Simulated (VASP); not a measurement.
# GaAs (P6_3mc) in VASP: further runs, part 2 of 2

VASP 6.6.1. The steps go on from the part before.

### Step 3. Relaxation of cell and atoms, PBE+MBD

Input file INCAR:

```
SYSTEM = GaAs
PREC     = Accurate       ! precision mode
ENCUT    = 600            ! plane-wave cutoff, eV
EDIFF    = 1E-6           ! SCF threshold, eV
ISMEAR   = -1             ! smearing method
SIGMA    = 0.05           ! smearing width, eV
LREAL    = .FALSE.        ! projectors in reciprocal space
LASPH    = .TRUE.         ! aspherical terms in the spheres
NELM     = 100            ! most SCF steps
ALGO     = Fast           ! electronic algorithm
ISIF     = 3              ! what is computed and relaxed
LWAVE    = .FALSE.        ! write WAVECAR
LCHARG   = .FALSE.        ! write CHGCAR
GGA      = PE             ! functional
IVDW     = 202            ! dispersion correction
IBRION   = 2              ! ionic algorithm
NSW      = 60             ! ionic steps
EDIFFG   = -0.01          ! ionic threshold
```

Input file KPOINTS:

```
Automatic mesh
0
G
  8 8 4
  0 0 0
```

Input file POSCAR:

```
GaAs
1.0
    3.9935904432      0.0000000000      0.0000000000
   -1.9967952216      3.4585507761      0.0000000000
    0.0000000000      0.0000000000      6.5861091900
As Ga
2 2
Direct
    0.6666666667      0.3333333333      0.8740159000
    0.3333333333      0.6666666667      0.3740159000
    0.6666666667      0.3333333333      0.4999841000
    0.3333333333      0.6666666667      0.9999841000
```

Potentials or basis: VASP PAW PBE potentials, release 64 (As, Ga_d).

Run with:

```sh
> cat potpaw_PBE.64/As/POTCAR potpaw_PBE.64/Ga_d/POTCAR > POTCAR
> mpirun -np 1 vasp_std > vasp.out
```

It took 2.9 min on 1 thread of Intel Xeon Platinum 8488C (Sapphire Rapids), shared host; peak memory 0.27 GiB.

Results (log left out):

| Quantity | Value |
| --- | --- |
| Free energy | -17.6146 eV |
| Relaxed volume | 23.04 Å³/atom |
| Relaxed cell | a = 4.012 Å, b = 4.012 Å, c = 6.612 Å, α = 90.00°, β = 90.00°, γ = 120.00° |
| Space group after relaxing (to 0.05 Å) | P6_3mc (No. 186) |
| Energy gained by relaxing | 0.8 meV/atom |
| Ionic steps | 3 |
| Pressure after relaxing | 0.0 GPa |
| Band gap on the k mesh | 0.37 eV, direct |
| Hirshfeld charges | As -0.12; Ga +0.12 e |
| Dispersion energy per atom | -0.283 eV |

The path:
```csv
step,energy change (eV),largest force (eV/Å),pressure (GPa),volume (Å³)
1,0.0000,0.0198,0.89,90.97
2,-0.0029,0.0132,-0.36,92.65
3,-0.0034,0.0009,0.03,92.18
```

Final structure:
```xyz
4
Lattice="4.0123 0.0000 0.0000 -2.0062 3.4748 0.0000 0.0000 0.0000 6.6117" Properties=species:S:1:pos:R:3 pbc="T T T"
As    2.0062    1.1583    5.7781
As    0.0000    2.3165    2.4722
Ga    2.0062    1.1583    3.3065
Ga    0.0000    2.3165    0.0006
```

Levels at points of the mesh, in eV from the valence-band top:
```csv
k point,band 15,band 16,band 17,band 18,band 19,band 20,band 21,band 22
"(0.00, 0.00, 0.00)",-1.23,-0.19,0.00,0.00,0.37,0.67,3.48,3.48
"(0.50, 0.00, 0.00)",-4.05,-2.67,-2.38,-1.20,1.33,2.25,3.79,4.54
"(0.00, 0.00, 0.50)",-0.70,-0.70,-0.70,-0.70,1.39,1.39,4.28,4.28
"(0.50, 0.00, 0.50)",-2.18,-2.18,-2.06,-2.06,1.27,1.27,2.93,2.93
```

A k mesh can miss the band edges.

### Step 4. Relaxation of cell and atoms, PBEsol+D3

Input file INCAR:

```
ALGO = Fast
EDIFF = 1E-6
EDIFFG = -0.005
ENCUT = 600
GGA = PS
IBRION = 2
ISIF = 3
ISMEAR = -1
IVDW = 11
LASPH = True
LCHARG = False
LREAL = False
LWAVE = False
NELM = 60
NSW = 60
PREC = Accurate
SIGMA = 0.05
```

Input file KPOINTS:

```
k-points
0
Gamma
  8 8 4
```

POSCAR is that of step 3.

Run with:

```sh
> cat potpaw_PBE.64/As/POTCAR potpaw_PBE.64/Ga_d/POTCAR > POTCAR
> mpirun -np 1 vasp_std > vasp.out
```

It took 4.4 min on 1 thread of Intel Xeon Platinum 8488C (Sapphire Rapids), shared host; peak memory 0.28 GiB.

The run converged. Its results:

* Free energy: -18.8607 eV
* Relaxed volume: 22.32 Å³/atom
* Relaxed cell: a = 3.967 Å, b = 3.967 Å, c = 6.550 Å, α = 90.00°, β = 90.00°, γ = 120.00°
* Space group after relaxing (to 0.05 Å): P6_3mc (No. 186)
* Energy gained by relaxing: 2.0 meV/atom
* Ionic steps: 8
* Pressure after relaxing: 0.0 GPa
* Largest force after relaxing: 0.003 eV/Å
* Band gap on the k mesh: 0.54 eV, direct
* Dispersion energy per atom: -0.182 eV

Forces on the atoms (eV/Å):
```
As   0.000  0.000  0.003
As   0.000  0.000  0.003
Ga   0.000  0.000 -0.003
Ga   0.000  0.000 -0.003
```

Step by step:
```tsv
step	energy change (eV)	largest force (eV/Å)	pressure (GPa)	volume (Å³)
1	0.0000	0.0186	-1.35	90.97
2	-0.0065	0.0126	0.62	88.47
3	-0.0078	0.0164	-0.03	89.18
4	-0.0078	0.0144	0.08	89.14
5	-0.0078	0.0057	0.03	89.27
6	-0.0078	0.0011	-0.10	89.38
7	-0.0078	0.0064	-0.03	89.31
8	-0.0079	0.0033	0.00	89.28
```

Final structure:
```cif
data_structure
_symmetry_space_group_name_H-M 'P 1'
_symmetry_Int_Tables_number 1
_cell_length_a 3.9673
_cell_length_b 3.9673
_cell_length_c 6.5499
_cell_angle_alpha 90.000
_cell_angle_beta 90.000
_cell_angle_gamma 120.000
_cell_volume 89.28
loop_
_atom_site_label
_atom_site_type_symbol
_atom_site_fract_x
_atom_site_fract_y
_atom_site_fract_z
_atom_site_occupancy
As1 As 0.66667 0.33333 0.87371 1
As2 As 0.33333 0.66667 0.37371 1
Ga1 Ga 0.66667 0.33333 0.50029 1
Ga2 Ga 0.33333 0.66667 0.00029 1
```

Levels at points of the mesh, in eV from the valence-band top:
| k point | band 15 | band 16 | band 17 | band 18 | band 19 | band 20 | band 21 | band 22 |
| --- | --- | --- | --- | --- | --- | --- | --- | --- |
| (0.00, 0.00, 0.00) | -1.29 | -0.21 | 0.00 | 0.00 | 0.54 | 0.69 | 3.43 | 3.43 |
| (0.50, 0.00, 0.00) | -4.27 | -2.81 | -2.54 | -1.26 | 1.21 | 2.28 | 3.68 | 4.48 |
| (0.00, 0.00, 0.50) | -0.74 | -0.74 | -0.74 | -0.74 | 1.43 | 1.43 | 4.26 | 4.26 |
| (0.50, 0.00, 0.50) | -2.30 | -2.30 | -2.17 | -2.17 | 1.20 | 1.20 | 2.81 | 2.81 |

Caveat: the PAW data sets were made with another functional, which shifts forces and pressure a little.

### Step 5. Relaxation of cell and atoms, PBEsol+D3(BJ)

Input file INCAR:

```
SYSTEM = GaAs
PREC = Accurate
ENCUT = 600
EDIFF = 1E-6
ISMEAR = -1
SIGMA = 0.05
LREAL = .FALSE.
LASPH = .TRUE.
NELM = 80
ALGO = Normal
ISIF = 3
LWAVE = .FALSE.
LCHARG = .FALSE.
GGA = PS
IVDW = 12
IBRION = 2
NSW = 40
EDIFFG = -0.005
```

Input file KPOINTS:

```
regular mesh
0
G
  8 8 4
  0 0 0
```

POSCAR is that of step 4.

Run with:

```sh
> cat potpaw_PBE.64/As/POTCAR potpaw_PBE.64/Ga_d/POTCAR > POTCAR
> mpirun -np 1 vasp_std > vasp.out
```

Wall time 3.9 min (1 thread of Intel Xeon Platinum 8488C (Sapphire Rapids), shared host); peak memory 0.28 GiB.

Results (log left out):

- Free energy: -19.3471 eV
- Relaxed volume: 22.02 Å³/atom
- Relaxed cell: a = 3.952 Å, b = 3.952 Å, c = 6.513 Å, α = 90.00°, β = 90.00°, γ = 120.00°
- Space group after relaxing (to 0.05 Å): P6_3mc (No. 186)
- Energy gained by relaxing: 5.3 meV/atom
- Ionic steps: 8
- Pressure after relaxing: 0.0 GPa
- Largest force after relaxing: 0.004 eV/Å
- Band gap on the k mesh: 0.65 eV, direct
- Dispersion energy per atom: -0.307 eV

Forces in eV/Å, atoms in the order of the input:
```
As   0.000  0.000 -0.004
As   0.000  0.000 -0.004
Ga   0.000  0.000  0.004
Ga   0.000  0.000  0.004
```

The path:
| step | energy change (eV) | largest force (eV/Å) | pressure (GPa) | volume (Å³) |
| --- | --- | --- | --- | --- |
| 1 | 0.0000 | 0.0052 | -2.27 | 90.97 |
| 2 | -0.0169 | 0.0070 | 1.03 | 86.79 |
| 3 | -0.0213 | 0.0069 | -0.01 | 88.05 |
| 4 | -0.0213 | 0.0066 | 0.09 | 87.99 |
| 5 | -0.0212 | 0.0002 | -0.10 | 88.14 |
| 6 | -0.0213 | 0.0050 | 0.07 | 88.06 |
| 7 | -0.0213 | 0.0018 | -0.06 | 88.09 |
| 8 | -0.0213 | 0.0038 | -0.02 | 88.08 |

Final structure:
```
As Ga
1.0
     3.95173    0.00000    0.00000
    -1.97587    3.42230    0.00000
     0.00000    0.00000    6.51261
As Ga
2 2
Cartesian
  1.9759 1.1408 5.6918
  0.0000 2.2815 2.4355
  1.9759 1.1408 3.2565
  0.0000 2.2815 0.0002
```

Levels at points of the mesh, in eV from the valence-band top:
```csv
k point,band 14,band 15,band 16,band 17,band 18,band 19,band 20,band 21,band 22
"(0.00, 0.00, 0.00)",-1.32,-1.32,-0.20,0.00,0.00,0.65,0.70,3.43,3.43
"(0.50, 0.00, 0.00)",-5.99,-4.33,-2.86,-2.58,-1.28,1.19,2.32,3.70,4.50
"(0.00, 0.00, 0.50)",-4.37,-0.75,-0.75,-0.75,-0.75,1.46,1.46,4.26,4.26
"(0.50, 0.00, 0.50)",-6.94,-2.32,-2.32,-2.21,-2.21,1.22,1.22,2.80,2.80
```

Caveat: the PAW data sets were made with another functional, which shifts forces and pressure a little. A k mesh can miss the band edges.

### Step 6. The reference run

An earlier run on the cell as given: functional PBEsol; potentials or basis VASP PAW PBE potentials, release 64 (As, Ga_d); cutoff 520 eV; k mesh 8 × 8 × 4; occupations fermi-dirac, width 0.05 eV; no spin polarisation.

- Pressure: -0.2 GPa
- Largest force: 0.007 eV/Å
- Band gap on the k mesh: 0.41 eV, direct

### Step 7. Summary

```csv
task,level,cell,cutoff (eV),ladder,gap on the mesh (eV),pressure (GPa),relaxed volume (Å³/atom),largest force (eV/Å)
relaxation of cell and atoms,PBE+TS,relaxed,600,-,0.24,0.0,23.41,0.01
relaxation of cell and atoms,PBE+MBD,relaxed,600,-,0.37,0.0,23.04,-
relaxation of cell and atoms,PBEsol+D3,relaxed,600,-,0.54,0.0,22.32,-
relaxation of cell and atoms,PBEsol+D3(BJ),relaxed,600,-,0.65,0.0,22.02,-
single point,PBEsol,as given,520,free,0.41,-0.2,-,0.01
```

Alike in all rows: potentials or basis VASP PAW PBE potentials, release 64 (As, Ga_d); no spin polarisation; k mesh 8 × 8 × 4; smearing fermi-dirac 0.05 eV.

Caveats: the PAW data sets were made with another functional, which shifts forces and pressure a little (some runs).

Absolute energies hang on the potentials; compare differences alone.
